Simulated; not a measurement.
YN:

```
Y N
1.0
     0.00000    2.43850    2.43850
     2.43850    0.00000    2.43850
     2.43850    2.43850    0.00000
Y N
1 1
Direct
  0.00000 0.00000 0.00000
  0.50000 0.50000 0.50000
```

| Property | Result |
| --- | --- |
| Program | unnamed code |
| Task | relaxation of cell and atoms |
| Functional | B3LYP |
| Potentials or basis | built-in PAW |
| Cutoff | 420 eV (not typed: the program's choice for these potentials) |
| k mesh | 5 × 5 × 5 |
| Occupations | fermi-dirac, width 0.05 eV |
| Spin | no spin polarisation |

At the start: volume 14.50 Å³/atom.

Q: Where does the relaxation end?

A: It ends after 6 steps and the volume is 14.94 Å³/atom (+3.0 %); space group Fm-3m (No. 225, to 0.05 Å).

The path:
| step | energy change (eV) | largest force (eV/Å) | volume (Å³) |
| --- | --- | --- | --- |
| 1 | 0.0000 | 0.0000 | 29.00 |
| 2 | -0.0117 | 0.0000 | 29.90 |
| 3 | -0.0118 | 0.0000 | 29.85 |
| 4 | -0.0136 | 0.0000 | 29.85 |
| 5 | -0.0136 | 0.0000 | 29.87 |
| 6 | -0.0136 | 0.0000 | 29.87 |

Final structure:
```xyz
2
Lattice="0.0000 2.4627 2.4627 2.4627 0.0000 2.4627 2.4627 2.4627 0.0000" Properties=species:S:1:pos:R:3 pbc="T T T"
Y     0.0000    0.0000    0.0000
N     2.4627    2.4627    2.4627
```

Caveat: the k mesh is coarse (spacing up to 0.45 Å⁻¹), so the values aren't converged, least of all with exact exchange; the plane-wave basis is chosen anew once the cell has moved, so the energies of steps on either side of that aren't comparable; the PAW data sets come from PBE, with cores solved anew for the run's functional, which leaves a small shift of forces and pressure.

The B3LYP cell relaxation behind this (2 atoms in its input) needed 59 s of wall time on one NVIDIA H100 GPU, with 2 threads of AMD EPYC 7R13 (Zen 3). The host was shared, and the program was a development build.
